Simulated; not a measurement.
# Fe3Si

```
Fe Si
1.0
     0.00000    2.81369    2.81369
     2.81369    0.00000    2.81369
     2.81369    2.81369    0.00000
Fe Si
3 1
Direct
  0.75000 0.75000 0.75000
  0.25000 0.25000 0.25000
  0.50000 0.50000 0.50000
  0.00000 0.00000 0.00000
```

Atoms are numbered in the order listed.

Conventional cell: a = 5.627 Å, b = 5.627 Å, c = 5.627 Å, α = 90.00°, β = 90.00°, γ = 90.00°. Around Fe (atom 1) lie 4 Si at 2.44 Å and 4 Fe at 2.44 Å. Fe (atom 3) is surrounded by 8 Fe at 2.44 Å. Around Si (atom 4) lie 8 Fe at 2.44 Å.

The cell is the one relaxed in the Materials Project (mp-2199), not relaxed further here; entries there can be hypothetical.

The magnetic state is the one reached from the start moments; no search over orders was made, so it needn't be the ground state.

All numbers are computed: DFT, r2SCAN, all-electron LAPW, scalar-relativistic; DFT, r2SCAN, PAW with the program's default frozen-core files, scalar-relativistic; DFT, r2SCAN, all-electron PAW with datasets made for the crystal, scalar-relativistic.

For LAPW: a Γ-centred 11×11×11 k mesh, Fermi–Dirac smearing of 0.08 eV, basis error target 0.5 meV/atom, spin-polarised from start moments Fe1 3, Fe2 3, Fe3 3 μB. PAW takes a cutoff of 500 eV at this cell (files made with PBE, cores remade for this functional). The crystal-made all-electron datasets (AE datasets) take a cutoff of 340 eV at this cell. The runs share mesh, smearing and spin set-up. Values come from LAPW unless marked.

```json
{"Pressure at this cell": "-0.24 GPa", "Band gap": "none: bands cross the Fermi level, a metal", "Moment of the cell": "6.61 μB", "Moments in the spheres": "Fe1 2.18, Fe3 2.65, Si4 -0.12 μB", "Density of states at the Fermi level (0.2 eV bin)": "2.83 states/eV per cell", "Löwdin charges (with 0.67 e of the cell spilling out of the atomic basis, so their sizes and signs hang on that basis)": "Fe1 0.42, Fe3 0.48, Si4 -0.65 e", "Bader charges (from the PAW run)": "Fe1 -0.04, Fe3 +0.22, Si4 -0.15 e", "Contact hyperfine fields (crystal-made datasets)": "Fe1 -17.8, Fe3 -32.3, Si4 1.2 T, core polarisation included, positive along the moment of the spin-up electrons", "Volume per atom": "11.14 Å³"}
```

Timing: 3 timed runs behind this (inputs of 4 atoms) took 56 s to 2.1 min of wall time each, on one thread of AMD EPYC 9R45 (Zen 5). Launch command: `dft run input.yaml --threads 1 --pin off --max-ram 6144MiB --backend cpu --events-out ev --progress --plain --runs-dir out`. The hosts were shared with other jobs. The program was a development build.
